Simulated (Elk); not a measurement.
Deep levels in CsBr

```
CELL_PARAMETERS angstrom
0.00000 3.66104 3.66104
3.66104 0.00000 3.66104
3.66104 3.66104 0.00000
ATOMIC_POSITIONS crystal
Cs 0.00000 0.00000 0.00000
Br 0.50000 0.50000 0.50000
```

Atom numbers follow the list: Cs1, Br2.

The conventional cell has a = 7.322 Å, b = 7.322 Å, c = 7.322 Å, α = 90.00°, β = 90.00°, γ = 90.00°. Cs (atom 1) is surrounded by 6 Br at 3.66 Å. Br (atom 2) is surrounded by 6 Cs at 3.66 Å.

The cell is the one relaxed in the Materials Project (mp-571222), not relaxed further here; entries there can be hypothetical.

Method: DFT, PBE, all-electron APW+lo, Dirac cores, scalar-relativistic bands (Elk 11.2.3 with local patches).

Settings: a Γ-centred 7×7×7 k mesh, Fermi–Dirac smearing of 0.0272 eV, R·Kmax = 8 on the mean sphere radius, lmax = 10, no spin polarisation; Elk's stock basis has no local orbital for empty d or f shells, so empty levels can lie too high; no run of a second program bears this one out, and levels, gaps and moments can depend on Elk's basis and start.

Levels are Kohn–Sham eigenvalues in eV below the valence-band top. Cores are solved by the Dirac equation on point nuclei, without Breit or QED terms; the bands are scalar-relativistic. These are initial-state values: measured binding energies are usually larger (except deep s levels of the heaviest atoms), while splittings and shifts carry over better.

Cs1 (sphere radius 2.80 bohr, 53.02 e inside): 1s 35765.0, 2s 5602.0, 2p1/2 5269.5, 2p3/2 4917.3, 3s 1158.86, 3p1/2 1020.05, 3p3/2 952.53, 3d3/2 708.74, 3d5/2 694.41, 4s 212.69, 4p1/2 162.87, 4p3/2 149.10
Br2 (sphere radius 2.40 bohr, 33.52 e inside): 1s 13305.0, 2s 1723.66, 2p1/2 1551.29, 2p3/2 1503.78, 3s 229.31, 3p1/2 169.38, 3p3/2 162.55

Question: What are the spin–orbit splittings of the core shells of Br2?

Answer: 2p 47.5 eV, 3p 6.8 eV.

Shifts from these values (positive: deeper below the valence-band top) under changes of the run:

```csv
change,Cs1 1s (eV),Cs1 4p3/2 (eV),Br2 1s (eV),Br2 3p3/2 (eV)
volume scaled by 0.97,-0.08,-0.08,0.00,0.00
functional LDA,-38.61,?,-22.23,?
```

Question: Fill in "Cs1 4p3/2 (eV)" for the row "functional LDA".

Answer: -0.46.

Question: What belongs in the row "functional LDA", column "Br2 3p3/2 (eV)"?

Answer: -0.34.

Timing: 3 timed runs behind this (inputs of 2 atoms) took 35 to 54 s of wall time each, on one thread of Arm Neoverse V1 (where recorded). Some hosts were shared with other jobs, which can slow a run.
